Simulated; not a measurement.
# Rb2Te: a kink in the gap at zero strain

Rb2Te, Fm-3m, a = 8.426 Å. The structure is a Materials Project entry; whether it is the stable form wasn't checked. The program: PBEsol, PAW, 420 eV, Γ-centred 6×6×4 mesh on 6 atoms, Gaussian smearing 0.02 eV; no spin polarisation. Series: uniaxial strain along c, with a, b and atoms relaxed; x is the strain in per cent. The axes a, b, c are those of the computed cell (5.958, 5.958, 8.426 Å), along [1 1 0], [-1 1 0], [0 0 1] of the cell named above. The gap is sought over the whole zone.

| x (%) | gap y (eV) |
| --- | --- |
| -4.5 | 1.886 |
| -3.0 | 1.891 |
| -1.5 | 1.896 |
| 0.0 | 1.904 |
| 1.5 | 1.877 |
| 3.0 | 1.850 |
| 4.5 | ? |

**Question.** Is one smooth curve through all rows a fair model? Fit what is, and predict the missing gap.

**Answer.** No: the slope next to zero is 0.5 eV per unit strain under compression and -1.8 under tension. An edge lies in valleys that are equivalent at zero strain; strain shifts them apart, and each sign of strain brings another set to the edge. Lines through each side, zero included: y = 1.904 − 0.01800 x (tension), y = 1.903 + 0.003933 x (compression). At x = 4.5 the first gives 1.823 eV. The run gave 1.820 eV, so the fit is 0.003 eV too high, a small miss on the scale of the series. The form still works here, 50 % of the fitted range beyond its end.

Spin-orbit coupling is left out, which matters for the bands of heavy elements. Semilocal functionals give gaps under the measured ones; changes of the gap mostly carry over better.

Cost: 14 of the runs behind this (inputs of 6 atoms) took 23 to 75 s of wall time each (median 33 s), on one thread (processor not recorded). For example: PBEsol single point, 23 s; PBEsol cell relaxation (6 runs), 26 to 55 s each. Launch command: `dft run input.yaml --threads 1 --pin off --max-ram 1331MiB --backend cpu --events-out ev --progress --plain --runs-dir out`. Each time covers all that its run computed. The program was a development build.
